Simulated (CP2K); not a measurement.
GaN:

```xyz
2
Lattice="3.0197 0.0000 0.0000 1.5098 2.6151 0.0000 1.5098 0.8717 2.4656" Properties=species:S:1:pos:R:3 pbc="T T T"
Ga    0.0000    0.0000    0.0000
N     3.0197    1.7434    1.2328
```

Measurements of this composition are mostly on another form, of space group No. 186.

Program: CP2K 2026.2. Alike in all runs: task band structure; no spin polarisation; cell as given; k mesh 11 × 11 × 11.

Order these runs on this cell by their band gap on the k mesh, lowest first.
A. level TB-mBJ; potentials or basis POTENTIAL_UZH Ga GTH-PBE-q13, N GTH-PBE-q5; TZVP-MOLOPT-PBE-GTH basis; smearing fermi-dirac 0.05 eV; EPS_DEFAULT 1.0E-9; NGRIDS 4; points a segment of the path (NPOINTS) 8; bands added on the path 6; CUTOFF of the grids 675 Ry
B. level r2SCAN; potentials or basis POTENTIAL_UZH Ga GTH-SCAN-q13, N GTH-SCAN-q5; TZVP-MOLOPT-SCAN-GTH basis; smearing fermi-dirac 0.05 eV; EPS_DEFAULT 1.0E-10; NGRIDS 5; points a segment of the path (NPOINTS) 6; bands added on the path 2; CUTOFF of the grids 675 Ry
C. level PBE; potentials or basis POTENTIAL_UZH Ga GTH-PBE-q13, N GTH-PBE-q5; TZVP-MOLOPT-PBE-GTH basis; smearing fermi-dirac 0.1 eV; EPS_DEFAULT 1.0E-10; NGRIDS 5; points a segment of the path (NPOINTS) 6; bands added on the path 6; CUTOFF of the grids 450 Ry

A (0.26 eV), C (0.47 eV), B (0.81 eV).

Caveats: the mesh misses the band edges, which the band path finds closer together; the basis of atomic orbitals isn't converged, which shifts pressures, moduli and gaps; this is a model potential without an energy functional, so only levels have meaning (some runs); the run breaks the cell's symmetry a little (some runs).

Wall-clock times with 2 atoms in the input: PBE band structure, 2.7 min; r2SCAN band structure, 5.1 min; TB-mBJ band structure, 8.4 min. They ran on one thread of AMD EPYC 7R43 (Zen 3). Launch command: `OMP_NUM_THREADS=1 cp2k.psmp -i gan_bands.inp -o gan_bands.out`. This isn't a like-for-like benchmark. The hosts were shared with other jobs.
